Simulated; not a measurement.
HfTe2:

```
CELL_PARAMETERS angstrom
3.99240 0.00000 0.00000
-1.99620 3.45752 0.00000
0.00000 0.00000 7.03236
ATOMIC_POSITIONS crystal
Hf 0.00000 0.00000 0.00000
Te 0.66667 0.33333 0.75270
Te 0.33333 0.66667 0.24730
```

The cell is a database's computed one.

```yaml
Program: an electronic-structure code
Task: relaxation of cell and atoms
Functional: revPBE
Potentials_or_basis: built-in PAW
Cutoff: "420 eV (not typed: the program's choice for these potentials)"
k_mesh: 8 × 8 × 4
Occupations: fermi-dirac, width 0.05 eV
Spin: no spin polarisation
```

At the start: volume 32.36 Å³/atom.

Task: How do energy, volume and symmetry change on relaxing?

Result: It ends after 15 steps and the volume is 41.81 Å³/atom (+29.2 %); space group P-3m1 (No. 164, to 0.05 Å).

The path:
```csv
step,energy change (eV),largest force (eV/Å),volume (Å³)
1,0.0000,0.2919,97.07
2,-0.0057,0.4656,101.85
3,-0.0371,0.0412,104.44
4,-0.0475,0.0786,106.53
5,-0.0565,0.0315,109.78
6,-0.0596,0.0423,113.99
7,-0.0604,0.0206,112.41
8,-0.0605,0.0007,112.80
9,-0.0678,0.0002,112.80
10,-0.0726,0.0054,115.96
11,-0.0770,0.0401,120.73
12,-0.0784,0.0066,123.17
13,-0.0781,0.0389,126.59
14,-0.0786,0.0053,125.42
15,-0.0814,0.0055,125.42
```

Final structure:
```yaml
crystal:
  lattice:
    - [4.01614, 0.00000, 0.00000]
    - [-2.00807, 3.47808, 0.00000]
    - [0.00000, 0.00000, 8.97854]
  atoms:
    - { symbol: Hf, position: [0.00000, 0.00000, 0.00000] }
    - { symbol: Te, position: [0.66667, 0.33333, 0.80279] }
    - { symbol: Te, position: [0.33333, 0.66667, 0.19721] }
```

Caveat: the volume moved by over 15 %; the plane-wave basis is chosen anew once the cell has moved, so the energies of steps on either side of that aren't comparable; this functional lacks dispersion, which binds the layers, so the pressure and a relaxed spacing across them are unreliable, and here the layers came unbound; the PAW data sets come from PBE, with cores solved anew for the run's functional, which leaves a small shift of forces and pressure.

Run time: the revPBE cell relaxation behind this (3 atoms in its input) took 59 s on 2 threads of Intel Xeon at 2.7 GHz, with a peak memory of 0.53 GiB. Launch command: `dft run input.yaml --threads 2 --pin off --max-ram 5632MiB --backend cpu --events-out ev --progress --plain --runs-dir out`. The host was shared with other jobs. The program was a development build.
